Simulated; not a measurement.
The system is SnF4.

```
Sn F
1.0
    -2.02500    2.02500    3.96500
     2.02500   -2.02500    3.96500
     2.02500    2.02500   -3.96500
Sn F
1 4
Direct
  0.00000 0.00000 0.00000
  0.00000 0.50000 0.50000
  0.50000 0.00000 0.50000
  0.76300 0.76300 0.00000
  0.23700 0.23700 0.00000
```

| Item | Value |
| --- | --- |
| Program | unnamed code |
| Task | single point |
| Functional | PBE |
| Potentials or basis | built-in PAW |
| Cutoff | 420 eV (not typed: the program's choice for these potentials) |
| k mesh | 9 × 9 × 9 |
| Occupations | fermi-dirac, width 0.05 eV |
| Spin | no spin polarisation |

On this cell: pressure 8.5 GPa; largest force 0.649 eV/Å; band gap on the k mesh 3.57 eV, indirect (least direct gap 3.80 eV).

The same run follows on a disturbed copy (atoms moved at random, drawn with an rms of 0.05 Å):

```
Sn F
1.0
    -2.02500    2.02500    3.96500
     2.02500   -2.02500    3.96500
     2.02500    2.02500   -3.96500
Sn F
1 4
Direct
  0.00503 0.00491 0.00804
  0.00158 0.50640 0.49956
  0.48152 0.99865 0.48432
  0.75914 0.75287 0.98756
  0.24165 0.24950 0.00974
```

What does the disturbed cell give?

The energy moves by +11.0 meV/atom; pressure 7.6 GPa; largest force 1.654 eV/Å; band gap on the k mesh 3.36 eV, indirect (least direct gap 3.58 eV).

Forces in eV/Å, atoms in the order of the input:
```
Sn  -0.084 -1.309  0.162
F    0.069 -0.099 -0.043
F    0.005  1.653  0.050
F    0.131 -0.101 -0.288
F   -0.121 -0.143  0.118
```

Stress tensor (GPa, compression positive):
```
 8.14 -0.04 -0.33
-0.04 10.21 -0.12
-0.33 -0.12  4.58
```

Caveats: odd divisions of the mesh miss points on the zone boundary, where band edges often lie, so the gap on the mesh can be too wide; spin-orbit coupling is left out, which moves the levels of the heavy elements.

A k mesh can miss the band edges.

Of two timed runs behind this (PBE single point; inputs of 5 atoms), the shorter took 2.4 s of wall time and the longer 14 s, on 2 threads of Intel Xeon 6975P-C (Granite Rapids). Launch command: `dft run input.yaml --threads 2 --pin off --max-ram 5120MiB --backend cpu --events-out ev --progress --plain --runs-dir out`. The hosts were shared with other jobs. The program was a development build.
